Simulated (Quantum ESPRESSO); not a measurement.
ErAlO3: equation of state with PBE

Crystal: ErAlO3.

```
Er Al O
1.0
     3.69546    0.00000    0.00000
     0.00000    3.69546    0.00000
     0.00000    0.00000    3.69546
Er Al O
1 1 3
Direct
  0.00000 0.00000 0.00000
  0.50000 0.50000 0.50000
  0.00000 0.50000 0.50000
  0.50000 0.00000 0.50000
  0.50000 0.50000 0.00000
```

The cell comes from a database or a generator and needn't be the stable form of this composition.

```yaml
Program: Quantum ESPRESSO 7.5
Task: equation of state
Functional: PBE
Potentials_or_basis: SSSP 1.3 efficiency PBE
Cutoff: 748 eV
Density_cutoff: 5987 eV
k_mesh: 7 × 7 × 7
Occupations: fermi-dirac, width 0.05 eV
Spin: collinear spin, ferromagnetic start
Starting_moments: "[3.0, 0.0, 0.0, 0.0, 0.0] μB"
Mixing_beta: 0.3
Most_SCF_iterations: 120
SCF_threshold: 1e-09 Ry
```

| Item | Value |
| --- | --- |
| Equilibrium volume | 10.26 Å³/atom |
| Bulk modulus | 195 GPa |
| Pressure derivative of the bulk modulus | 4.3 |

Energy against volume, from the lowest point:
```csv
volume (Å³/atom),energy (meV/atom)
9.488,40.29
9.690,21.11
9.891,8.41
10.093,1.56
10.295,0.00
10.497,3.18
10.699,10.64
```

All runs of the series together: 20 min on 2 threads of Arm Neoverse N1, with other jobs on the host.

Caveat: the magnetic or orbital state may not be the lowest; without U or exact exchange the f levels are misplaced, which can close gaps and shift moments and volumes. The state reached can hang on the start; a lower one may exist.
